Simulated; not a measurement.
**AlGaN2 on a mismatched substrate**

The calculation used DFT LDA, scalar-relativistic, plane waves, PAW. (420 eV cutoff, 8×8×6 k-mesh, Gaussian smearing of 0.02 eV, no spin polarisation)

Starting point, cell and atoms relaxed:

```xyz
4
Lattice="3.1153 0.0000 0.0000 0.0000 3.1153 0.0000 0.0000 0.0000 4.3843" Properties=species:S:1:pos:R:3 pbc="T T T"
Al    1.5576    1.5576    2.1922
Ga    0.0000    0.0000    0.0000
N     1.5576    0.0000    3.2446
N     0.0000    1.5576    1.1397
```

The a-b plane is strained alike in both directions, as on a substrate, while c and the atoms relax within the symmetry that the strain leaves. Stress is positive in compression; energies are free energies at the smearing used, per atom.

```
strain (%) c (Å)  σ in plane (GPa)  ΔE (meV/atom)
      -6.0  4.6512             21.24          78.13
      -4.0  4.5676             13.06          32.91
      -2.0  4.4790              6.03           7.79
      +0.0  4.3843             -0.01           0.00
      +2.0  4.2824             -5.16           7.03
      +4.0  4.1728             -9.58          26.57
      +6.0  4.0559            -13.42          56.75
```

Task: Get the biaxial modulus twice, from the stresses and from the energies of the innermost pair.

Result: From stress: M = −Δσ/Δε = (6.03 − (-5.16)) / 0.040 = 280 GPa. Two in-plane directions each store σε/2, so the energy density is Mε²: M = (mean ΔE)/(V ε²) = 7.41 meV / (10.637 Å³ × 0.020²) × 0.16022 GPa Å³/meV = 279 GPa. The two agree.

Task: How well does Mε², with M from the stresses, predict the outermost points?

Result: 66.9 meV predicted against 78.1 computed at -6.0 %; 66.9 meV predicted against 56.7 computed at +6.0 %. Compression costs more than stretching, the usual sign of bonds that stiffen as they shorten.

Task: How does c respond, and up to what thickness can a film with 1 % or 2 % misfit stay coherent on a thick substrate?

Result: c answers with ε_c = −1.12 ε. In an isotropic solid that ratio is 2ν/(1 − ν), so ν = r/(2 + r) = 0.36. A film of thickness h stores Mε²h per area, 28.0 mJ/m² per nm at 1 %. The Matthews–Blakeslee balance for pure edge misfit dislocations, h = b/(8πf(1 + ν)) × (ln(h/b) + 1), with b taken as the in-plane vector a = 3.12 Å, solved by iteration, gives 3.0 nm at f = 1 % and 1.0 nm at 2 %. This is an isotropic estimate in which the moduli cancel; the real Burgers vector, glide system, anisotropy and slow kinetics can shift it by a factor of a few, mostly upward.

Cost: 14 of the runs behind this (inputs of 4 atoms) needed 4.4 to 39 s of wall time each (median 12 s), on one thread of Arm Neoverse V1 or Intel Xeon 6975P-C (Granite Rapids). Of these: LDA single point, 4.4 s; LDA cell relaxation (6 runs), 32 to 39 s each. Launch command: `dft run input.yaml --threads 1 --pin off --max-ram 2560MiB --backend cpu --events-out ev --progress --plain --runs-dir out`. Each time covers all that its run computed. The hosts were shared, so the times are rough. The program was a development build.
